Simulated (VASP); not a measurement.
TiZn3:

```
Zn Ti
1.0
     3.88083    0.00000    0.00000
     0.00000    3.88083    0.00000
     0.00000    0.00000    3.88083
Zn Ti
3 1
Direct
  0.50000 0.00000 0.50000
  0.50000 0.50000 0.00000
  0.00000 0.50000 0.50000
  0.00000 0.00000 0.00000
```

The cell comes from a database or a generator and needn't be the stable form of this composition.

- Program: VASP 6.6.1
- Task: relaxation of cell and atoms
- Functional: PBE
- Potentials or basis: VASP PAW PBE potentials, release 64 (Zn, Ti_sv)
- Cutoff: 600 eV
- k mesh: 5 × 5 × 5
- Occupations: fermi-dirac, width 0.05 eV
- Spin: no spin polarisation

At the start: pressure 3.7 GPa; volume 14.61 Å³/atom.

Problem. Where does the relaxation end?

Solution. Over 3 steps the energy falls by 5.8 meV/atom and the volume is 15.12 Å³/atom (+3.5 %); space group Pm-3m (No. 221, to 0.05 Å).

Step by step:
```tsv
step	energy change (eV)	largest force (eV/Å)	pressure (GPa)	volume (Å³)
1	0.0000	0.0000	3.67	58.45
2	-0.0193	0.0000	-1.28	61.32
3	-0.0230	0.0000	0.02	60.49
```

Final structure:
```xyz
4
Lattice="3.9256 0.0000 0.0000 0.0000 3.9256 0.0000 0.0000 0.0000 3.9256" Properties=species:S:1:pos:R:3 pbc="T T T"
Zn    1.9628    0.0000    1.9628
Zn    1.9628    1.9628    0.0000
Zn    0.0000    1.9628    1.9628
Ti    0.0000    0.0000    0.0000
```

Timing: the PBE cell relaxation behind this (4 atoms in its input) needed 3.4 min (wall time) on one MPI rank of Intel Xeon Platinum 8175M (Skylake/Cascade Lake). Launch command: `mpirun -np 1 vasp_std > vasp.out`. The host was shared, so the time is rough.
